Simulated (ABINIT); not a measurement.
TiPt:

```
CELL_PARAMETERS angstrom
3.19200 0.00000 0.00000
0.00000 3.19200 0.00000
0.00000 0.00000 3.19200
ATOMIC_POSITIONS crystal
Pt 0.00000 0.00000 0.00000
Ti 0.50000 0.50000 0.50000
```

Base run:

- Program: ABINIT 10.8.3 (patched build)
- Functional: SCAN
- Potentials or basis: JTH PAW PBE v2.0
- Cutoff: 517 eV
- k mesh: 8 × 8 × 8
- Occupations: fermi-dirac, width 0.05 eV
- Spin: no spin polarisation

Its results: band gap on the k mesh none (metal or under the smearing width); pressure -8.1 GPa.

Question: After a change of settings the same cell gave: band gap on the k mesh none (metal or under the smearing width); pressure -5.5 GPa. Which change was it?
A. functional from SCAN to r2SCAN
B. functional from SCAN to BLYP
C. functional from SCAN to LDA
D. functional from SCAN to PBEsol

Answer: A.

Caveats: the PAW data sets were made with another functional, which shifts forces and pressure a little; spin-orbit coupling is left out, which moves the levels of the heavy elements.

Runs at the PBE level aren't shown here.

Timing: 6 timed runs behind this (inputs of 2 atoms) needed 49 s to 1.8 min of wall time each (median 64 s), on one thread of Intel Xeon 6975P-C (Granite Rapids). Of these: PBEsol band structure, 54 s; r2SCAN band structure, 1.8 min. Each time covers all that its run computed. The hosts were shared with other jobs.
